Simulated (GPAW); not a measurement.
**HfZrC2 in GPAW: convergence with plane-wave cutoff (eV)**

Input of the first run (plane-wave cutoff (eV) 300); the others differ in this setting and in those tied to it:

File run.py:

```python
from ase.dft.bandgap import bandgap
from ase.io import read, write
from ase.units import GPa
from gpaw import GPAW, PW

atoms = read('POSCAR')

calc = GPAW(mode=PW(300),
            xc='PBE',
            kpts={'size': (5, 5, 4), 'gamma': True},
            occupations={'name': 'fermi-dirac', 'width': 0.05},
            nbands=31,
            convergence={'density': 1e-05, 'energy': 1e-05},
            maxiter=100,
            txt='gpaw.txt')
atoms.calc = calc
energy = atoms.get_potential_energy()
forces = atoms.get_forces()
stress = atoms.get_stress()
calc.write('gs.gpw')
write('result.traj', atoms)
print(f'Energy: {energy:.6f} eV')
print('Forces (eV/A):')
print(forces.round(4))
print('Stress (GPa):', (stress / GPa).round(3))
print('Fermi level:', round(calc.get_fermi_level(), 4), 'eV')
print(f'Gap: {bandgap(calc)[0]:.4f} eV, direct: {bandgap(calc, direct=True)[0]:.4f} eV')
```

The input POSCAR:

```
HfZrC2
1.0
    3.3062983200      0.0000000000      0.0000000000
    0.0000000000      3.3062983200      0.0000000000
    0.0000000000      0.0000000000      4.6678928000
Hf Zr C
1 1 2
Direct
    0.0000000000      0.0000000000      0.0000000000
    0.5000000000      0.5000000000      0.5000000000
    0.5000000000      0.5000000000      0.0000000000
    0.0000000000      0.0000000000      0.5000000000
```

Potentials or basis: GPAW PAW data sets (gpaw-data 1.2.1), pw.

The run is started by

```bash
$ OMP_NUM_THREADS=1 python run.py
```

The cell comes from a database or a generator and needn't be the stable form of this composition.

Hardware: 1 thread of Intel(R) Xeon(R) Platinum 8375C CPU @ 2.90GHz (Ice Lake) (shared host).

```tsv
plane-wave cutoff (eV)	energy less the tightest run, at zero smearing (meV/atom)	pressure (GPa)	SCF cycles	CPU time (s)	peak memory (GiB)
300	365.60	-13.04	11	7.4	0.15
350	157.86	-6.42	12	10	0.15
400	65.75	-2.47	12	11	0.15
500	16.58	0.51	12	14	0.17
600	10.71	1.04	12	16	0.17
700	8.62	0.98	12	22	0.18
800	5.82	0.93	12	25	0.21
1000	1.50	1.00	12	30	0.23
1200	0.00	1.07	11	42	0.26
```

Against the tightest run, the pressure stays within 0.1 GPa from 1000 on. Not settled before the last step: the energy (to 1 meV/atom). The tightest run that finished is the yardstick and may itself not be fully converged.

Caveat, for the tightest run too: the k mesh is coarse (spacing up to 0.38 Å⁻¹), so the values aren't converged. The run has no spin-orbit coupling, so splittings on Hf are missing.
